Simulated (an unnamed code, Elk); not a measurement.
## Volume dependence in AgCl by APW+lo

```xyz
4
Lattice="1.8709 -5.5566 0.0000 1.8709 5.5566 0.0000 0.0000 0.0000 3.9240" Properties=species:S:1:pos:R:3 pbc="T T T"
Ag    1.8709    1.1496    2.9430
Ag    1.8709   -1.1496    0.9810
Cl    1.8709   -4.0613    0.9810
Cl    1.8709    4.0613    2.9430
```

Atom numbers follow the list: Ag1, Ag2, Cl3, Cl4.

Conventional cell: a = 3.742 Å, b = 11.113 Å, c = 3.924 Å, α = 90.00°, β = 90.00°, γ = 90.00°. Around Ag (atom 1) lie 5 Cl at 2.73 to 2.91 Å and 2 Ag at 3.02 Å. Around Cl (atom 3) lie 5 Ag at 2.73 to 2.91 Å.

Structure from Materials Project entry mp-570858 (possibly hypothetical), not relaxed further.

These are results of Elk 11.2.3 with local patches, DFT, PBE, all-electron APW+lo, Dirac cores, scalar-relativistic bands, not measurements.

Numerical set-up: a Γ-centred 8×8×7 k mesh, Fermi–Dirac smearing of 0.0272 eV, R·Kmax = 8 on the mean sphere radius, lmax = 10, no spin polarisation; local orbitals for empty d or f shells were added to the species files; the unnamed code's LAPW agrees with Elk's plain run of this crystal within 0.15 eV in the gap (where the two part, Elk's levels and gaps are left out).

Sphere radii are held at Ag 2.58, Cl 2.18 bohr in all runs.

```json
{"run": "V/V(cell) = 0.94", "gap on the k mesh (eV)": "0.45", "sphere charge Ag1 (e)": "45.798", "Vzz Ag1 (10²¹ V/m²)": "?", "sphere charge Cl3 (e)": "15.605", "Vzz Cl3 (10²¹ V/m²)": "-5.40"}
{"run": "V/V(cell) = 0.96", "gap on the k mesh (eV)": "0.45", "sphere charge Ag1 (e)": "45.779", "Vzz Ag1 (10²¹ V/m²)": "5.20", "sphere charge Cl3 (e)": "15.596", "Vzz Cl3 (10²¹ V/m²)": "-5.40"}
{"run": "V/V(cell) = 0.98", "gap on the k mesh (eV)": "0.45", "sphere charge Ag1 (e)": "45.761", "Vzz Ag1 (10²¹ V/m²)": "5.06", "sphere charge Cl3 (e)": "15.588", "Vzz Cl3 (10²¹ V/m²)": "-5.40"}
{"run": "V/V(cell) = 0.99", "gap on the k mesh (eV)": "0.45", "sphere charge Ag1 (e)": "45.753", "Vzz Ag1 (10²¹ V/m²)": "?", "sphere charge Cl3 (e)": "15.584", "Vzz Cl3 (10²¹ V/m²)": "-5.40"}
{"run": "V/V(cell) = 1", "gap on the k mesh (eV)": "0.45", "sphere charge Ag1 (e)": "45.745", "Vzz Ag1 (10²¹ V/m²)": "4.93", "sphere charge Cl3 (e)": "15.581", "Vzz Cl3 (10²¹ V/m²)": "-5.40"}
{"run": "V/V(cell) = 1.01", "gap on the k mesh (eV)": "0.45", "sphere charge Ag1 (e)": "45.737", "Vzz Ag1 (10²¹ V/m²)": "4.86", "sphere charge Cl3 (e)": "15.577", "Vzz Cl3 (10²¹ V/m²)": "-5.39"}
{"run": "V/V(cell) = 1.02", "gap on the k mesh (eV)": "0.46", "sphere charge Ag1 (e)": "45.730", "Vzz Ag1 (10²¹ V/m²)": "4.80", "sphere charge Cl3 (e)": "15.574", "Vzz Cl3 (10²¹ V/m²)": "-5.39"}
{"run": "V/V(cell) = 1.04", "gap on the k mesh (eV)": "0.46", "sphere charge Ag1 (e)": "45.716", "Vzz Ag1 (10²¹ V/m²)": "?", "sphere charge Cl3 (e)": "15.568", "Vzz Cl3 (10²¹ V/m²)": "-5.38"}
{"run": "V/V(cell) = 1.06", "gap on the k mesh (eV)": "0.47", "sphere charge Ag1 (e)": "45.703", "Vzz Ag1 (10²¹ V/m²)": "4.56", "sphere charge Cl3 (e)": "15.562", "Vzz Cl3 (10²¹ V/m²)": "-5.38"}
```

**Question.** Fill in "Vzz Ag1 (10²¹ V/m²)" for the row "V/V(cell) = 0.94".

**Answer.** 5.34.

**Question.** Fill in "Vzz Ag1 (10²¹ V/m²)" for the row "V/V(cell) = 0.99".

**Answer.** 4.99.

**Question.** Give the missing entry: row "V/V(cell) = 1.04", column "Vzz Ag1 (10²¹ V/m²)".

**Answer.** 4.68.

Wall times with 4 atoms in the input: unnamed code, 1.8 min, on one thread. Time covers all that its run computed. The unnamed code was a development build.
